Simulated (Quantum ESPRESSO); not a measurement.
# TiS (P-6m2) in Quantum ESPRESSO: a series of runs

Runs on TiS. Level: PBEsol. Tasks: single point, equation of state.

Program: Quantum ESPRESSO 7.5. These are calculated values, not measurements. Logs are shortened: lines on timing, memory, paths and dates and some standing lists are left out, and cuts for length are marked.

**1. Starting point**

Symmetry: P-6m2, No. 187, hexagonal system. Conventional cell: a = 3.267 Å, b = 3.267 Å, c = 3.217 Å, α = 90.00°, β = 90.00°, γ = 120.00°. Ti (site symmetry -6m2) has 6 S at 2.48 Å as nearest neighbours. S (site symmetry -6m2) has 6 Ti at 2.48 Å as nearest neighbours.

The cell comes from a database or a generator and needn't be the stable form of this composition.

**2. Single point, PBEsol, 13.98 Å³/atom**

File pw.in:

```
&CONTROL
  calculation = 'scf'
  prefix = 'pwscf'
  outdir = './tmp'
  pseudo_dir = './pseudo'
  tstress = .true.
  disk_io = 'nowf'
/
&SYSTEM
  ibrav = 0
  nat = 2
  ntyp = 2
  ecutwfc = 45
  ecutrho = 360
  nbnd = 15
  occupations = 'smearing'
  smearing = 'fd'
  degauss = 0.00367493
/
&ELECTRONS
  conv_thr = 4d-10
  electron_maxstep = 120
  mixing_beta = 0.5
/
ATOMIC_SPECIES
Ti    47.8670 ti_pbesol_v1.4.uspp.F.UPF
S     32.0600 s_pbesol_v1.4.uspp.F.UPF
CELL_PARAMETERS angstrom
   3.2004751124    0.0000000000    0.0000000000
  -1.6002375562    2.7716927515    0.0000000000
   0.0000000000    0.0000000000    3.1513893538
ATOMIC_POSITIONS crystal
Ti     0.6666666667    0.3333333333    0.0000000000
S      0.0000000000    0.0000000000    0.5000000000
K_POINTS automatic
9 9 8 0 0 0
```

Potentials or basis: GBRV 1.5 PBEsol.

On the command line:

```console
> OMP_NUM_THREADS=1 mpirun -n 2 pw.x -nk 2 -in pw.in > pw.out
```

pw.out:

```text
This program is part of the open-source Quantum ESPRESSO suite
     for quantum simulation of materials; please cite
         "P. Giannozzi et al., J. Phys.:Condens. Matter 21 395502 (2009);
         "P. Giannozzi et al., J. Phys.:Condens. Matter 29 465901 (2017);
         "P. Giannozzi et al., J. Chem. Phys. 152 154105 (2020);
     in publications or presentations arising from this work. More details at

     Message from routine setup:
     using ibrav=0 with symmetry is DISCOURAGED, use correct ibrav instead

     K-points division:     npool     =       2
     Subspace diagonalization in iterative solution of the eigenvalue problem:
     a serial algorithm will be used

     G-vector sticks info
     --------------------
     sticks:   dense  smooth     PW     G-vecs:    dense   smooth      PW
     Sum         913     451    151                21839     7711    1389

     Using Slab Decomposition

     bravais-lattice index     =            0
     lattice parameter (alat)  =       6.0480  a.u.
     unit-cell volume          =     188.6506 (a.u.)^3
     number of atoms/cell      =            2
     number of atomic types    =            2
     number of electrons       =        18.00
     number of Kohn-Sham states=           15
     kinetic-energy cutoff     =      45.0000  Ry
     charge density cutoff     =     360.0000  Ry
     scf convergence threshold =      4.0E-10
     mixing beta               =       0.5000
     number of iterations used =            8  plain     mixing
     Exchange-correlation= SLA  PW   PSX  PSC
                           (   1   4  10   8   0   0   0)

     celldm(1)=   6.048021  celldm(2)=   0.000000  celldm(3)=   0.000000
     celldm(4)=   0.000000  celldm(5)=   0.000000  celldm(6)=   0.000000

     crystal axes: (cart. coord. in units of alat)
               a(1) = (   1.000000   0.000000   0.000000 )
               a(2) = (  -0.500000   0.866025   0.000000 )
               a(3) = (   0.000000   0.000000   0.984663 )

     reciprocal axes: (cart. coord. in units 2 pi/alat)
               b(1) = (  1.000000  0.577350 -0.000000 )
               b(2) = (  0.000000  1.154701  0.000000 )
               b(3) = (  0.000000 -0.000000  1.015576 )

     PseudoPot. # 1 for Ti read from file:
     ti_pbesol_v1.4.uspp.F.UPF
     Pseudo is Ultrasoft + core correction, Zval = 12.0
     Generated by new atomic code, or converted to UPF format
     Using radial grid of  851 points,  6 beta functions with:
                l(1) =   0
                l(2) =   0
                l(3) =   1
                l(4) =   1
                l(5) =   2
                l(6) =   2
     Q(r) pseudized with  6 coefficients,  rinner =    1.000   1.000   1.000
                                                       1.000   1.000

     PseudoPot. # 2 for S  read from file:
     s_pbesol_v1.4.uspp.F.UPF
     Pseudo is Ultrasoft + core correction, Zval =  6.0
     Generated by new atomic code, or converted to UPF format
     Using radial grid of  907 points,  6 beta functions with:
                l(1) =   0
                l(2) =   0
                l(3) =   1
                l(4) =   1
                l(5) =   2
                l(6) =   2
     Q(r) pseudized with  8 coefficients,  rinner =    1.300   1.300   1.300
                                                       1.300   1.300

     atomic species   valence    mass     pseudopotential
     Ti               12.00    47.86700     Ti( 1.00)
     S                 6.00    32.06000     S ( 1.00)

     12 Sym. Ops. (no inversion) found

   Cartesian axes

     site n.     atom                  positions (alat units)
         1        Ti     tau(   1) = (   0.5000000   0.2886751   0.0000000  )
         2        S      tau(   2) = (   0.0000000   0.0000000   0.4923315  )

     number of k points=    60  Fermi-Dirac smearing, width (Ry)=  0.0037
                       cart. coord. in units 2pi/alat
        k(    1) = (   0.0000000   0.0000000   0.0000000), wk =   0.0030864
        k(    2) = (   0.0000000   0.0000000   0.1269470), wk =   0.0061728
        k(    3) = (   0.0000000   0.0000000   0.2538940), wk =   0.0061728
        k(    4) = (   0.0000000   0.0000000   0.3808410), wk =   0.0061728
        k(    5) = (   0.0000000   0.0000000  -0.5077880), wk =   0.0030864
        k(    6) = (   0.0000000   0.1283001   0.0000000), wk =   0.0185185
[... 52 lines left out ...]
        k(   59) = (   0.3333333   0.5773503   0.3808410), wk =   0.0123457
        k(   60) = (   0.3333333   0.5773503  -0.5077880), wk =   0.0061728

     Dense  grid:    21839 G-vectors     FFT dimensions: (  40,  40,  36)

     Smooth grid:     7711 G-vectors     FFT dimensions: (  25,  25,  25)

     Check: negative core charge=   -0.000011

     Initial potential from superposition of free atoms

     starting charge      16.9999, renormalised to      18.0000

     negative rho (up, down):  1.378E-03 0.000E+00
     Starting wfcs are   14 randomized atomic wfcs +    1 random wfcs

     Self-consistent Calculation

     iteration #  1     ecut=    45.00 Ry     beta= 0.50
     Davidson diagonalization with overlap
     ethr =  1.00E-02,  avg # of iterations =  4.9

     negative rho (up, down):  1.343E-03 0.000E+00

     total energy              =    -143.34078840 Ry
     estimated scf accuracy    <       0.18311009 Ry

     iteration #  2     ecut=    45.00 Ry     beta= 0.50
     Davidson diagonalization with overlap
     ethr =  1.02E-03,  avg # of iterations =  2.5

     negative rho (up, down):  1.113E-03 0.000E+00

     total energy              =    -143.37621771 Ry
     estimated scf accuracy    <       0.08859147 Ry

     iteration #  3     ecut=    45.00 Ry     beta= 0.50
     Davidson diagonalization with overlap
     ethr =  4.92E-04,  avg # of iterations =  1.6

     negative rho (up, down):  9.917E-04 0.000E+00

     total energy              =    -143.39648408 Ry
     estimated scf accuracy    <       0.00450608 Ry

     iteration #  4     ecut=    45.00 Ry     beta= 0.50
     Davidson diagonalization with overlap
     ethr =  2.50E-05,  avg # of iterations =  4.5

     negative rho (up, down):  8.912E-04 0.000E+00

     total energy              =    -143.39724024 Ry
     estimated scf accuracy    <       0.00014514 Ry

     iteration #  5     ecut=    45.00 Ry     beta= 0.50
     Davidson diagonalization with overlap
     ethr =  8.06E-07,  avg # of iterations =  4.0

     negative rho (up, down):  8.821E-04 0.000E+00

     total energy              =    -143.39727008 Ry
     estimated scf accuracy    <       0.00001160 Ry

     iteration #  6     ecut=    45.00 Ry     beta= 0.50
     Davidson diagonalization with overlap
     ethr =  6.45E-08,  avg # of iterations =  3.1

     negative rho (up, down):  8.770E-04 0.000E+00

     total energy              =    -143.39727405 Ry
     estimated scf accuracy    <       0.00000033 Ry

     iteration #  7     ecut=    45.00 Ry     beta= 0.50
     Davidson diagonalization with overlap
     ethr =  1.86E-09,  avg # of iterations =  3.8

     negative rho (up, down):  8.766E-04 0.000E+00

     total energy              =    -143.39727428 Ry
     estimated scf accuracy    <          6.4E-09 Ry

     iteration #  8     ecut=    45.00 Ry     beta= 0.50
     Davidson diagonalization with overlap
     ethr =  3.57E-11,  avg # of iterations =  3.5

     negative rho (up, down):  8.766E-04 0.000E+00

     total energy              =    -143.39727428 Ry
     estimated scf accuracy    <          1.6E-09 Ry

     iteration #  9     ecut=    45.00 Ry     beta= 0.50
     Davidson diagonalization with overlap
     ethr =  8.88E-12,  avg # of iterations =  2.0

     negative rho (up, down):  8.766E-04 0.000E+00

     End of self-consistent calculation

          k = 0.0000 0.0000 0.0000 (   949 PWs)   bands (ev):

   -42.3385 -18.7693 -18.5830 -18.5830  -1.5727  11.2775  11.2775  11.8322
    12.1448  15.9268  15.9268  17.4220  17.4220  18.8173  22.5599

          k = 0.0000 0.0000 0.1269 (   955 PWs)   bands (ev):

   -42.3356 -18.8065 -18.5798 -18.5798  -1.3832  10.2187  11.3727  11.3727
    13.4385  15.3779  15.3779  17.7154  17.7154  19.1818  23.2069

          k = 0.0000 0.0000 0.2539 (   973 PWs)   bands (ev):

   -42.3285 -18.8953 -18.5721 -18.5721  -0.8744   8.3792  11.6006  11.6006
    14.6734  14.6734  14.7125  17.5762  17.5762  19.9254  24.0223

          k = 0.0000 0.0000 0.3808 (   966 PWs)   bands (ev):

   -42.3214 -18.9826 -18.5644 -18.5644  -0.2561   6.8927  11.7981  11.7981
    14.3922  14.3922  15.8764  16.9069  16.9069  20.7354  23.9890

          k = 0.0000 0.0000-0.5078 (   984 PWs)   bands (ev):

   -42.3185 -19.0184 -18.5612 -18.5612   0.0533   6.2852  11.8568  11.8568
    14.4190  14.4190  16.4253  16.5032  16.5032  21.2858  23.0935

          k = 0.0000 0.1283 0.0000 (   953 PWs)   bands (ev):

   -42.3350 -18.7648 -18.6153 -18.5900  -1.3947  10.5264  11.3163  11.6396
    12.4158  15.8591  16.2386  16.9388  17.2561  19.5720  22.1384

          k = 0.0000 0.1283 0.1269 (   962 PWs)   bands (ev):

   -42.3321 -18.8015 -18.6115 -18.5868  -1.2151  10.2277  10.6854  11.3761
    13.3773  15.3407  15.6880  17.3766  17.6388  19.9919  22.4034

          k = 0.0000 0.1283 0.2539 (   973 PWs)   bands (ev):

   -42.3251 -18.8887 -18.6026 -18.5789  -0.7352   8.4799  10.9456  11.4962
    14.1172  14.7387  15.3762  17.4121  17.7233  20.7706  23.0981

          k = 0.0000 0.1283 0.3808 (   971 PWs)   bands (ev):

   -42.3181 -18.9745 -18.5938 -18.5711  -0.1582   7.0546  11.2295  11.5586
    14.1554  14.5646  16.0375  16.8298  17.2474  21.5358  23.7853
[... 226 lines left out ...]
          k = 0.2222 0.5132-0.5078 (   954 PWs)   bands (ev):

   -42.2882 -18.9382 -18.7679 -18.6741   0.9258   7.9123   8.0493   9.7859
    14.0714  16.9111  17.1257  17.3554  19.0999  19.3531  20.2463

          k = 0.3333 0.5774 0.0000 (   960 PWs)   bands (ev):

   -42.3048 -18.7894 -18.7481 -18.7264   0.6287   7.7173   8.3725  10.7114
    14.5079  15.1562  15.7512  15.8989  19.3044  22.5408  24.1852

          k = 0.3333 0.5774 0.1269 (   960 PWs)   bands (ev):

   -42.3021 -18.7828 -18.7572 -18.7434   0.6775   7.9571   8.2730  10.2080
    14.2690  15.7165  15.8844  16.2829  18.9682  23.3373  23.5140

          k = 0.3333 0.5774 0.2539 (   960 PWs)   bands (ev):

   -42.2957 -18.8310 -18.7667 -18.7320   0.8023   8.0378   8.5860   9.2317
    14.1677  16.2339  16.6889  16.8960  18.4267  21.4501  22.1922

          k = 0.3333 0.5774 0.3808 (   963 PWs)   bands (ev):

   -42.2892 -18.9038 -18.7505 -18.7206   0.9386   7.8104   8.4334   9.3130
    14.2626  16.6334  17.1719  17.7849  18.1488  19.8113  20.4680

          k = 0.3333 0.5774-0.5078 (   954 PWs)   bands (ev):

   -42.2865 -18.9338 -18.7438 -18.7158   0.9992   7.7186   8.1333   9.6562
    14.3366  16.8170  17.1822  18.1221  18.9417  19.0749  19.1671

     the Fermi energy is    14.4822 ev

!    total energy              =    -143.39727428 Ry
     estimated scf accuracy    <          6.3E-12 Ry
     smearing contrib. (-TS)   =      -0.00019923 Ry
     internal energy E=F+TS    =    -143.39707506 Ry

     The total energy is F=E-TS. E is the sum of the following terms:
     one-electron contribution =     -36.24372702 Ry
     hartree contribution      =      26.97399740 Ry
     xc contribution           =     -26.53214616 Ry
     ewald contribution        =    -107.59519928 Ry

     convergence has been achieved in   9 iterations

     Computing stress (Cartesian axis) and pressure

     negative rho (up, down):  8.766E-04 0.000E+00
          total   stress  (Ry/bohr**3)                   (kbar)     P=       39.92
   0.00023843   0.00000000   0.00000000           35.07        0.00        0.00
   0.00000000   0.00023843   0.00000000            0.00       35.07        0.00
   0.00000000   0.00000000   0.00033732            0.00        0.00       49.62

=------------------------------------------------------------------------------=
   JOB DONE.
=------------------------------------------------------------------------------=
```

Wall time 7.5 s (2 MPI ranks of Arm Neoverse V1, shared host); peak memory 0.18 GiB.

Results:

```yaml
Free_energy: -1951.0193 eV
Pressure: 4.0 GPa
Band_gap_on_the_k_mesh: none (metal or under the smearing width)
```

**3. Single point, PBEsol, 14.27 Å³/atom**

Changes to pw.in since step 2:

```diff
@@ -28,5 +28,5 @@
 CELL_PARAMETERS angstrom
-   3.2004751124    0.0000000000    0.0000000000
-  -1.6002375562    2.7716927515    0.0000000000
-   0.0000000000    0.0000000000    3.1513893538
+   3.2230144121    0.0000000000    0.0000000000
+  -1.6115072061    2.7912123577    0.0000000000
+   0.0000000000    0.0000000000    3.1735829678
 ATOMIC_POSITIONS crystal
```

Potentials or basis: GBRV 1.5 PBEsol.

On the command line:

```console
> OMP_NUM_THREADS=1 mpirun -n 2 pw.x -nk 2 -in pw.in > pw.out
```

Run time: 7.6 s. Hardware: 2 MPI ranks of Arm Neoverse V1, shared host; peak memory 0.18 GiB.

It converged, with:

```yaml
Free_energy: -1951.0275 eV
Pressure: 0.4 GPa
Band_gap_on_the_k_mesh: none (metal or under the smearing width)
```

**4. Single point, PBEsol, 14.57 Å³/atom**

Changes to pw.in since step 3:

```diff
@@ -28,5 +28,5 @@
 CELL_PARAMETERS angstrom
-   3.2230144121    0.0000000000    0.0000000000
-  -1.6115072061    2.7912123577    0.0000000000
-   0.0000000000    0.0000000000    3.1735829678
+   3.2452428001    0.0000000000    0.0000000000
+  -1.6226214001    2.8104627064    0.0000000000
+   0.0000000000    0.0000000000    3.1954704386
 ATOMIC_POSITIONS crystal
```

On the command line:

```console
> OMP_NUM_THREADS=1 mpirun -n 2 pw.x -nk 2 -in pw.in > pw.out
```

It took 9.5 s on 2 MPI ranks of Arm Neoverse V1, shared host; peak memory 0.18 GiB.

It converged, with:

| Item | Value |
| --- | --- |
| Free energy | -1951.0232 eV |
| Pressure | -2.7 GPa |
| Band gap on the k mesh | none (metal or under the smearing width) |

**5. Single point, PBEsol, 14.87 Å³/atom**

Changes to pw.in since step 4:

```diff
@@ -28,5 +28,5 @@
 CELL_PARAMETERS angstrom
-   3.2452428001    0.0000000000    0.0000000000
-  -1.6226214001    2.8104627064    0.0000000000
-   0.0000000000    0.0000000000    3.1954704386
+   3.2671707815    0.0000000000    0.0000000000
+  -1.6335853908    2.8294528953    0.0000000000
+   0.0000000000    0.0000000000    3.2170621100
 ATOMIC_POSITIONS crystal
```

On the command line:

```console
> OMP_NUM_THREADS=1 mpirun -n 2 pw.x -nk 2 -in pw.in > pw.out
```

Run time: 9.5 s. Hardware: 2 MPI ranks of Arm Neoverse V1, shared host; peak memory 0.18 GiB.

Results (log left out):

| Quantity | Value |
| --- | --- |
| Free energy | -1951.0077 eV |
| Pressure | -5.6 GPa |
| Band gap on the k mesh | none (metal or under the smearing width) |

**6. Single point, PBEsol, 15.17 Å³/atom**

Changes to pw.in since step 5:

```diff
@@ -28,5 +28,5 @@
 CELL_PARAMETERS angstrom
-   3.2671707815    0.0000000000    0.0000000000
-  -1.6335853908    2.8294528953    0.0000000000
-   0.0000000000    0.0000000000    3.2170621100
+   3.2888083047    0.0000000000    0.0000000000
+  -1.6444041524    2.8481915400    0.0000000000
+   0.0000000000    0.0000000000    3.2383677780
 ATOMIC_POSITIONS crystal
```

Potentials or basis: GBRV 1.5 PBEsol.

On the command line:

```console
> OMP_NUM_THREADS=1 mpirun -n 2 pw.x -nk 2 -in pw.in > pw.out
```

Run time: 10 s. Hardware: 2 MPI ranks of Arm Neoverse V1, shared host; peak memory 0.18 GiB.

Results (log left out):

| Item | Value |
| --- | --- |
| Free energy | -1950.9822 eV |
| Pressure | -8.1 GPa |
| Band gap on the k mesh | none (metal or under the smearing width) |

**7. Single point, PBEsol, 15.46 Å³/atom**

Changes to pw.in since step 6:

```diff
@@ -28,5 +28,5 @@
 CELL_PARAMETERS angstrom
-   3.2888083047    0.0000000000    0.0000000000
-  -1.6444041524    2.8481915400    0.0000000000
-   0.0000000000    0.0000000000    3.2383677780
+   3.3101648012    0.0000000000    0.0000000000
+  -1.6550824006    2.8666868085    0.0000000000
+   0.0000000000    0.0000000000    3.2593967294
 ATOMIC_POSITIONS crystal
```

On the command line:

```console
> OMP_NUM_THREADS=1 mpirun -n 2 pw.x -nk 2 -in pw.in > pw.out
```

Run time: 10 s. Hardware: 2 MPI ranks of Arm Neoverse V1, shared host; peak memory 0.18 GiB.

The run converged. Its results:

```yaml
Free_energy: -1950.9479 eV
Pressure: -10.4 GPa
Band_gap_on_the_k_mesh: none (metal or under the smearing width)
```

**8. Single point, PBEsol, 15.76 Å³/atom**

Changes to pw.in since step 7:

```diff
@@ -28,5 +28,5 @@
 CELL_PARAMETERS angstrom
-   3.3101648012    0.0000000000    0.0000000000
-  -1.6550824006    2.8666868085    0.0000000000
-   0.0000000000    0.0000000000    3.2593967294
+   3.3312492219    0.0000000000    0.0000000000
+  -1.6656246110    2.8849464525    0.0000000000
+   0.0000000000    0.0000000000    3.2801577779
 ATOMIC_POSITIONS crystal
```

On the command line:

```console
> OMP_NUM_THREADS=1 mpirun -n 2 pw.x -nk 2 -in pw.in > pw.out
```

It took 10 s on 2 MPI ranks of Arm Neoverse V1, shared host; peak memory 0.18 GiB.

The run converged. Its results:

* Free energy: -1950.9056 eV
* Pressure: -12.4 GPa
* Band gap on the k mesh: none (metal or under the smearing width)

**9. Equation of state, PBEsol**

Potentials or basis: GBRV 1.5 PBEsol.

No new run: the results of the series are fitted here.

Results:

```
Equilibrium volume                        : 14.32 Å³/atom
Bulk modulus at fixed shape and positions : 159 GPa
Pressure derivative of the bulk modulus   : 4.4
```

Energy against volume, from the lowest point:
| volume (Å³/atom) | energy (meV/atom) |
| --- | --- |
| 13.978 | 4.08 |
| 14.275 | 0.00 |
| 14.572 | 2.16 |
| 14.870 | 9.89 |
| 15.167 | 22.61 |
| 15.465 | 39.79 |
| 15.762 | 60.94 |

Caveat: the cell was scaled at fixed shape and fractional positions, which overstates the stiffness of a crystal with free parameters, most of all of layers and chains.
